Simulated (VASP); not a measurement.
# AlPt2 (Pnma) in VASP: further runs

One crystal, AlPt2, is run at these levels: PBE; tasks: single point.

Everything below comes from runs of VASP 6.6.1. Logs are shortened: lines on timing, memory, paths and dates and some standing lists are left out, and cuts for length are marked.

### Step 1. Starting point

It takes space group Pnma (No. 62, orthorhombic). Conventional cell: a = 5.413 Å, b = 4.077 Å, c = 7.944 Å, α = 90.00°, β = 90.00°, γ = 90.00°. Al (site symmetry m) has 10 Pt at 2.54 to 2.91 Å as nearest neighbours. Pt (site symmetry m) is surrounded by 5 Al at 2.54 to 2.91 Å and 7 Pt at 2.78 to 2.92 Å. Pt (site symmetry m) is surrounded by 5 Al at 2.56 to 2.88 Å and 7 Pt at 2.82 to 2.92 Å.

The cell comes from a database or a generator and needn't be the stable form of this composition.

### Step 2. Single point, PBE

INCAR

```
PREC = Accurate
ENCUT = 520
EDIFF = 1E-7
ISMEAR = 0
SIGMA = 0.1
LREAL = False
LASPH = True
NELM = 100
ALGO = Fast
ISIF = 2
LWAVE = False
LCHARG = False
GGA = PE
NBANDS = 58
```

KPOINTS

```
regular mesh
0
Gamma
  4 4 2
```

POSCAR

```
AlPt2
1.0
    5.4125137300      0.0000000000      0.0000000000
    0.0000000000      4.0767622000      0.0000000000
    0.0000000000      0.0000000000      7.9435601200
Al Pt
4 8
Direct
    0.8119038900      0.7500000000      0.8969018500
    0.1880961400      0.2500000000      0.1030981700
    0.3119038600      0.7500000000      0.6030981500
    0.6880961100      0.2500000000      0.3969018200
    0.4545400700      0.7500000000      0.2905594100
    0.5454599300      0.2500000000      0.7094405900
    0.9545400700      0.7500000000      0.2094406000
    0.0454599200      0.2500000000      0.7905594100
    0.3412077400      0.7500000000      0.9308614700
    0.6587922600      0.2500000000      0.0691385200
    0.8412077400      0.7500000000      0.5691385300
    0.1587922700      0.2500000000      0.4308614700
```

Potentials or basis: VASP PAW PBE potentials, release 64 (Al, Pt).

Launch:

```console
cat potpaw_PBE.64/Al/POTCAR potpaw_PBE.64/Pt/POTCAR > POTCAR
mpirun -np 1 vasp_std > vasp.out
```

OUTCAR:

```text
PREC = Accurate
   ENCUT = 520
   EDIFF = 1E-7
   ISMEAR = 0
   LREAL = False
   LASPH = True
   NELM = 100
   ISIF = 2
   GGA = PE

 ion  position               nearest neighbor table
   1  0.812  0.750  0.897-   8 2.54   8 2.54   9 2.56  10 2.59  10 2.59   7 2.60  11 2.61   9 2.88
                             6 2.91   6 2.91   2 3.31   2 3.31
   2  0.188  0.250  0.103-   7 2.54   7 2.54  10 2.56   9 2.59   9 2.59   8 2.60  12 2.61  10 2.88
                             5 2.91   5 2.91   1 3.31   1 3.31
   3  0.312  0.750  0.603-   6 2.54   6 2.54  11 2.56  12 2.59  12 2.59   5 2.60   9 2.61  11 2.88
                             8 2.91   8 2.91   4 3.31   4 3.31
   4  0.688  0.250  0.397-   5 2.54   5 2.54  12 2.56  11 2.59  11 2.59   6 2.60  10 2.61  12 2.88
                             7 2.91   7 2.91   3 3.31   3 3.31
   5  0.455  0.750  0.291-   4 2.54   4 2.54   3 2.60   7 2.78   7 2.78  12 2.82  12 2.82   2 2.91
                             2 2.91  10 2.91  10 2.91   9 2.92  11 3.05
   6  0.545  0.250  0.709-   3 2.54   3 2.54   4 2.60   8 2.78   8 2.78  11 2.82  11 2.82   1 2.91
                             1 2.91   9 2.91   9 2.91  10 2.92  12 3.05
   7  0.955  0.750  0.209-   2 2.54   2 2.54   1 2.60   5 2.78   5 2.78  10 2.82  10 2.82   4 2.91
                             4 2.91  12 2.91  12 2.91  11 2.92   9 3.05
   8  0.045  0.250  0.791-   1 2.54   1 2.54   2 2.60   6 2.78   6 2.78   9 2.82   9 2.82   3 2.91
                             3 2.91  11 2.91  11 2.91  12 2.92  10 3.05
   9  0.341  0.750  0.931-   1 2.56   2 2.59   2 2.59   3 2.61   8 2.82   8 2.82   1 2.88  10 2.88
                            10 2.88   6 2.91   6 2.91   5 2.92   7 3.05
  10  0.659  0.250  0.069-   2 2.56   1 2.59   1 2.59   4 2.61   7 2.82   7 2.82   2 2.88   9 2.88
                             9 2.88   5 2.91   5 2.91   6 2.92   8 3.05
  11  0.841  0.750  0.569-   3 2.56   4 2.59   4 2.59   1 2.61   6 2.82   6 2.82   3 2.88  12 2.88
                            12 2.88   8 2.91   8 2.91   7 2.92   5 3.05
  12  0.159  0.250  0.431-   4 2.56   3 2.59   3 2.59   2 2.61   5 2.82   5 2.82   4 2.88  11 2.88
                            11 2.88   7 2.91   7 2.91   8 2.92   6 3.05

  LATTYP: Found a simple orthorhombic cell.
 ALAT       =     4.0767622000
 B/A-ratio  =     1.3276500969
 C/A-ratio  =     1.9484972952

  Lattice vectors:

 A1 = (   0.0000000000,  -4.0767622000,   0.0000000000)
 A2 = (   5.4125137300,   0.0000000000,   0.0000000000)
 A3 = (   0.0000000000,   0.0000000000,   7.9435601200)

Analysis of symmetry for initial positions (statically):
=====================================================================
 Subroutine PRICEL returns:
 Original cell was already a primitive cell.

 Routine SETGRP: Setting up the symmetry group for a
 simple orthorhombic supercell.

 Subroutine GETGRP returns: Found  8 space group operations
 (whereof  2 operations were pure point group operations)
 out of a pool of  8 trial point group operations.

The static configuration has the point symmetry S_2 .
 The point group associated with its full space group is D_2h.

Analysis of symmetry for dynamics (positions and initial velocities):
=====================================================================
 Subroutine PRICEL returns:
 Original cell was already a primitive cell.

 Routine SETGRP: Setting up the symmetry group for a
 simple orthorhombic supercell.

 Subroutine GETGRP returns: Found  8 space group operations
 (whereof  2 operations were pure point group operations)
 out of a pool of  8 trial point group operations.

The dynamic configuration has the point symmetry S_2 .
 The point group associated with its full space group is D_2h.

 Subroutine INISYM returns: Found  8 space group operations
 (whereof  2 operations are pure point group operations),
 and found     1 'primitive' translations

----------------------------------------------------------------------------------------

                                     Primitive cell

  volume of cell :     175.2789

  direct lattice vectors                    reciprocal lattice vectors
     5.412513730  0.000000000  0.000000000     0.184757037  0.000000000  0.000000000
     0.000000000  4.076762200  0.000000000     0.000000000  0.245292698  0.000000000
     0.000000000  0.000000000  7.943560120     0.000000000  0.000000000  0.125888139

  length of vectors
     5.412513730  4.076762200  7.943560120     0.184757037  0.245292698  0.125888139

  position of ions in fractional coordinates (direct lattice)
     0.811903890  0.750000000  0.896901850
     0.188096140  0.250000000  0.103098170
     0.311903860  0.750000000  0.603098150
     0.688096110  0.250000000  0.396901820
[... 42 lines left out ...]
  Shift w.r.t. Gamma in fractional coordinates (k-lattice)
     0.000000000  0.000000000  0.000000000

 Subroutine IBZKPT returns following result:
 ===========================================

 Found     18 irreducible k-points:

 Following reciprocal coordinates:
            Coordinates               Weight
  0.000000  0.000000  0.000000      1.000000
  0.250000  0.000000  0.000000      2.000000
  0.500000  0.000000  0.000000      1.000000
  0.000000  0.250000  0.000000      2.000000
  0.250000  0.250000  0.000000      4.000000
  0.500000  0.250000  0.000000      2.000000
[... 10 lines left out ...]
  0.250000  0.500000  0.500000      2.000000
  0.500000  0.500000  0.500000      1.000000
   k-points           NKPTS =     18   k-points in BZ     NKDIM =     18   number of bands    NBANDS=     58
   number of dos      NEDOS =    301   number of ions     NIONS =     12
   total plane-waves  NPLWV =  72000
   dimension x,y,z NGX =    40 NGY =   30 NGZ =   60
   dimension x,y,z NGXF=    80 NGYF=   60 NGZF=  120
   ions per type =               4   8
   NGX,Y,Z   is equivalent  to a cutoff of  12.29, 12.23, 12.56 a.u.
   NGXF,Y,Z  is equivalent  to a cutoff of  24.57, 24.47, 25.11 a.u.
 SYSTEM =  unknown system
   PREC   = accura    normal or accurate (medium, high low for compatibility)
   ISTART =      0    job   : 0-new  1-cont  2-samecut
   ICHARG =      2    charge: 1-file 2-atom 10-const
   ISPIN  =      1    spin polarized calculation?
   LNONCOLLINEAR =      F non collinear calculations
   LSORBIT =      F    spin-orbit coupling
   LASPH  =      T    aspherical Exc in radial PAW
   ENCUT  =  520.0 eV  38.22 Ry    6.18 a.u.  10.06  7.58 14.77*2*pi/ulx,y,z
   NELM   =    100;   NELMIN=  2; NELMDL= -5     # of ELM steps
   EDIFF  = 0.1E-06   stopping-criterion for ELM
   LREAL  =      F    real-space projection
   EDIFFG = 0.1E-05   stopping-criterion for IOM
   NSW    =      0    number of steps for IOM
   IBRION =     -1    ionic relax: 0-MD 1-quasi-New 2-CG
   NFREE  =      0    steps in history (QN), initial steepest desc. (CG)
   ISIF   =      2    stress and relaxation
   ISYM   =      2    0-nonsym 1-usesym 2-fastsym
   POTIM  = 0.5000    time-step for ionic-motion
   TEBEG  =    0.0;   TEEND  =   0.0 temperature during run
   PSTRESS=    0.0 pullay stress
   NELECT =      92.0000    total number of electrons
   NUPDOWN=      -1.0000    fix difference up-down
   EMIN   =  10.00;   EMAX   =-10.00  energy-range for DOS
   EFERMI =   0.00;   METHOD = LEGACY
   ISMEAR =     0;   SIGMA  =   0.10  broadening in eV -4-tet -1-fermi 0-gaus
   EFERMI_NEDOS =   21; number of points for ismear=-14 and -15
   IALGO  =     68    algorithm
   IMIX   =      4    mixing-type and parameters
     AMIX     =   0.40;   BMIX     =  1.00
     AMIX_MAG =   1.60;   BMIX_MAG =  1.00
  volume/ion in A,a.u.               =      14.61        98.57
  Fermi-wavevector in a.u.,A,eV,Ry     =   1.320568  2.495513 23.727214  1.743901
  Thomas-Fermi vector in A             =   2.450385
   LORBIT       =      0    0 simple, 1 ext, 2 COOP (PROOUT), +10 PAW based schemes
   GGA     = PE    functional components
   LHFCALC =     F    Hartree Fock is set to
   AEXX    =    0.0000 exact exchange contribution
   IVDW    =     0    specifies the selected vdW correction
   LEPSILON=     F    determine dielectric tensor
   LRPA    =     F    only Hartree local field effects (RPA)
 non-spin polarized calculation
 RMM-DIIS sequential band-by-band and
 Gauss-broadening in eV      SIGMA  =   0.10
  energy-cutoff  :      520.00
  volume of cell :      175.28
 maximum number of plane-waves:      4750
   NGX = 21   NGY = 15   NGZ = 29

 number of electron      91.9999994 magnetization

 Free energy of the ion-electron system (eV)
  ---------------------------------------------------
  ext. energy  EPLUGINS =         0.00000000
  ---------------------------------------------------
  free energy    TOTEN  =       -73.96972232 eV

  energy without entropy =      -73.95372661  energy(sigma->0) =      -73.96172446

 E-fermi :  10.7972     XC(G=0): -12.6507

 val. band max:       10.7383563905   @ k =   0.0000   0.2500   0.5000
 cond. band min:      10.9222643908   @ k =   0.0000   0.2500   0.0000
 fundamental gap:      0.1839080003
 Fermi energy:        10.7972426145

 k-point     1 :       0.0000    0.0000    0.0000
  band No.  band energies     occupation
      1      -0.0769      2.00000
      2       2.4331      2.00000
      3       2.4446      2.00000
      4       3.8638      2.00000
      5       4.0471      2.00000
      6       4.5578      2.00000
[... 1087 lines left out ...]
     57      18.1267      0.00000
     58      18.1269      0.00000

------------------------ aborting loop because EDIFF is reached ----------------------------------------

  FORCE on cell =-STRESS in cart. coord.  units (eV):
  Direction    XX          YY          ZZ          XY          YZ          ZX
  --------------------------------------------------------------------------------------
  -------------------------------------------------------------------------------------
  Total        4.8376116      5.5708830      4.9715253     -0.0000000      0.0000000      0.0000000
  in kB       44.2193137     50.9219519     45.4433830     -0.0000000      0.0000000      0.0000000
  external PRESSURE =      46.8615495 kB  Pullay stress =       0.0000000 kB

 VOLUME and BASIS-vectors are now :
 -----------------------------------------------------------------------------
  energy-cutoff  :      520.00
  volume of cell :      175.28
      direct lattice vectors                 reciprocal lattice vectors
     5.412513730  0.000000000  0.000000000     0.184757037  0.000000000  0.000000000
     0.000000000  4.076762200  0.000000000     0.000000000  0.245292698  0.000000000
     0.000000000  0.000000000  7.943560120     0.000000000  0.000000000  0.125888139

 POSITION                                       TOTAL-FORCE (eV/Angst)
 -----------------------------------------------------------------------------------
      4.39444      3.05757      7.12459        -0.011994      0.000000     -0.033002
      1.01807      1.01919      0.81897         0.011994      0.000000      0.033002
      1.68818      3.05757      4.79075        -0.011994      0.000000      0.033002
      3.72433      1.01919      3.15281         0.011994      0.000000     -0.033002
      2.46020      3.05757      2.30808         0.031833      0.000000     -0.059395
      2.95231      1.01919      5.63548        -0.031833      0.000000      0.059395
      5.16646      3.05757      1.66370         0.031833      0.000000      0.059395
      0.24605      1.01919      6.27986        -0.031833      0.000000     -0.059395
      1.84679      3.05757      7.39435        -0.113664      0.000000      0.033905
      3.56572      1.01919      0.54921         0.113664      0.000000     -0.033905
      4.55305      3.05757      4.52099        -0.113664      0.000000     -0.033905
      0.85947      1.01919      3.42257         0.113664      0.000000      0.033905
 -----------------------------------------------------------------------------------
    total drift:                               -0.000080     -0.000008      0.000105

  FREE ENERGIE OF THE ION-ELECTRON SYSTEM (eV)
  ---------------------------------------------------
  free  energy   TOTEN  =       -73.9697223206 eV

  energy  without entropy=      -73.9537266093  energy(sigma->0) =      -73.96172446
```

Run time: 3.1 min. Hardware: 1 thread of Intel Xeon Platinum 8488C (Sapphire Rapids), shared host; peak memory 0.34 GiB.

What came out:

```yaml
Free_energy: -73.9697 eV
Pressure: 4.7 GPa
Largest_force: 0.119 eV/Å
Band_gap_on_the_k_mesh: none (metal or under the smearing width)
```

Forces in eV/Å, atoms in the order of the input:
```
Al  -0.012  0.000 -0.033
Al   0.012  0.000  0.033
Al  -0.012  0.000  0.033
Al   0.012  0.000 -0.033
Pt   0.032  0.000 -0.059
Pt  -0.032  0.000  0.059
Pt   0.032  0.000  0.059
Pt  -0.032  0.000 -0.059
Pt  -0.114  0.000  0.034
Pt   0.114  0.000 -0.034
Pt  -0.114  0.000 -0.034
Pt   0.114  0.000  0.034
```

Caveat: the k mesh is coarse (spacing up to 0.40 Å⁻¹), so the values aren't converged.

### Step 3. Single point, PBE

This run uses another cell than the first one, of 14.94 Å³/atom, 1.023 times its volume.

INCAR

```
PREC = Accurate
ENCUT = 520
EDIFF = 1E-7
ISMEAR = 0
SIGMA = 0.1
LREAL = F
LASPH = T
NELM = 100
ALGO = Fast
ISIF = 2
LWAVE = F
LCHARG = T
GGA = PE
LELF = T
LVHAR = T
NBANDS = 58
```

KPOINTS

```
Automatic mesh
0
Gamma
  4 4 2
```

POSCAR

```
AlPt2
1.0
    5.4468149745      0.0000000000      0.0000000000
    0.0000000000      4.1158112790      0.0000000000
    0.0000000000      0.0000000000      7.9947231555
Al Pt
4 8
Direct
    0.8075283224      0.7500000000      0.8955358771
    0.1924716776      0.2500000000      0.1044641229
    0.3075283224      0.7500000000      0.6044641229
    0.6924716776      0.2500000000      0.3955358771
    0.4585735728      0.7500000000      0.2898516408
    0.5414264272      0.2500000000      0.7101483592
    0.9585735728      0.7500000000      0.2101483592
    0.0414264272      0.2500000000      0.7898516408
    0.3356285666      0.7500000000      0.9322541322
    0.6643714334      0.2500000000      0.0677458678
    0.8356285666      0.7500000000      0.5677458678
    0.1643714334      0.2500000000      0.4322541322
```

Potentials or basis: VASP PAW PBE potentials, release 64 (Al, Pt).

Launch:

```console
cat potpaw_PBE.64/Al/POTCAR potpaw_PBE.64/Pt/POTCAR > POTCAR
mpirun -np 1 vasp_std > vasp.out
```

Wall time 3.6 min (1 thread of Intel Xeon Platinum 8488C (Sapphire Rapids), shared host); peak memory 0.35 GiB.

The run converged. Its results:

* Free energy: -74.0358 eV
* Pressure: -0.3 GPa
* Largest force: 0.020 eV/Å
* Band gap on the k mesh: none (metal or under the smearing width)

Forces on the atoms (eV/Å):
```
Al   0.006  0.000  0.004
Al  -0.006  0.000 -0.004
Al   0.006  0.000 -0.004
Al  -0.006  0.000  0.004
Pt   0.012  0.000  0.016
Pt  -0.012  0.000 -0.016
Pt   0.012  0.000 -0.016
Pt  -0.012  0.000  0.016
Pt   0.007  0.000  0.008
Pt  -0.007  0.000 -0.008
Pt   0.007  0.000 -0.008
Pt  -0.007  0.000  0.008
```

Stress tensor (GPa, compression positive):
```
-0.18  0.00  0.00
 0.00 -0.27  0.00
 0.00  0.00 -0.34
```

Levels at points of the mesh, in eV from the Fermi level:
| k point | band 43 | band 44 | band 45 | band 46 | band 47 | band 48 | band 49 | band 50 |
| --- | --- | --- | --- | --- | --- | --- | --- | --- |
| (0.00, 0.00, 0.00) | -0.98 | -0.60 | -0.59 | -0.46 | 0.31 | 0.90 | 1.76 | 2.24 |
| (0.50, 0.00, 0.00) | -0.99 | -0.99 | -0.48 | -0.48 | 3.05 | 3.05 | 3.22 | 3.22 |
| (0.00, 0.50, 0.00) | -1.29 | -1.29 | -0.57 | -0.57 | -0.54 | -0.54 | 2.57 | 2.57 |
| (0.50, 0.50, 0.00) | -1.49 | -1.49 | -0.12 | -0.12 | -0.12 | -0.12 | 1.10 | 1.10 |
| (0.00, 0.00, 0.50) | -0.72 | -0.72 | -0.35 | -0.35 | 0.39 | 0.39 | 1.80 | 1.80 |
| (0.50, 0.00, 0.50) | -0.51 | -0.51 | 0.20 | 0.20 | 0.72 | 0.72 | 3.65 | 3.65 |
| (0.00, 0.50, 0.50) | -1.21 | -1.21 | -0.64 | -0.64 | 0.73 | 0.73 | 0.91 | 0.91 |
| (0.50, 0.50, 0.50) | -1.66 | -1.66 | -0.09 | -0.09 | -0.09 | -0.09 | 2.13 | 2.13 |

Caveat: the k mesh is coarse (spacing up to 0.39 Å⁻¹), so the values aren't converged.
